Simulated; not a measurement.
Relax this structure to zero stress and force, keeping its symmetry:

```xyz
5
Lattice="4.8437 0.0000 0.0000 0.0000 4.8437 0.0000 0.0000 0.0000 4.8437" Properties=species:S:1:pos:R:3 pbc="T T T"
Ca    0.0000    2.4219    2.4219
Ca    2.4219    0.0000    2.4219
Ca    2.4219    2.4219    0.0000
Sn    0.0000    0.0000    0.0000
O     2.4219    2.4219    2.4219
```

These are results of DFT PBEsol, scalar-relativistic, plane waves, PAW, not measurements.

Settings: cutoff 420 eV, Γ-centred mesh 8×8×8 on the computed 5-atom cell, Gaussian smearing of 0.10 eV; no spin polarisation.

Problem. What does it relax to?

Solution. The volume decreases by 0.94 Å³/atom to 21.78 Å³/atom, and the energy falls by 7.3 meV/atom. Final structure:
```cif
data_structure
_symmetry_space_group_name_H-M 'P 1'
_symmetry_Int_Tables_number 1
_cell_length_a 4.7758
_cell_length_b 4.7758
_cell_length_c 4.7758
_cell_angle_alpha 90.000
_cell_angle_beta 90.000
_cell_angle_gamma 90.000
_cell_volume 108.92
loop_
_atom_site_label
_atom_site_type_symbol
_atom_site_fract_x
_atom_site_fract_y
_atom_site_fract_z
_atom_site_occupancy
Ca1 Ca 0.00000 0.50000 0.50000 1
Ca2 Ca 0.50000 0.00000 0.50000 1
Ca3 Ca 0.50000 0.50000 0.00000 1
Sn1 Sn 0.00000 0.00000 0.00000 1
O1 O 0.50000 0.50000 0.50000 1
```

Course of the relaxation (steps run on the plane waves of an earlier cell, and the basis is chosen afresh near the end, so energy and pressure can step there; trial steps that raised the energy were taken back; energies are free energies):

```
step E − E_final (meV/atom) P (GPa) V (Å³/atom)
   1                     7.3    -2.36        22.73
   2                     0.2     0.97        21.45
   3                    -0.5    -0.06        21.81
   4                    -0.6     0.00        21.78
   5                     0.0    -0.05        21.78
```

Run time: a run of the PBEsol cell relaxation behind this (5 atoms in its input) needed 32 s of wall time on one thread of Intel Xeon Platinum 8488C (Sapphire Rapids). Command: `dft run input.yaml --threads 1 --pin off --max-ram 2560MiB --backend cpu --events-out ev --progress --plain --runs-dir out`. The host was shared, so the time is rough. The program was a development build.
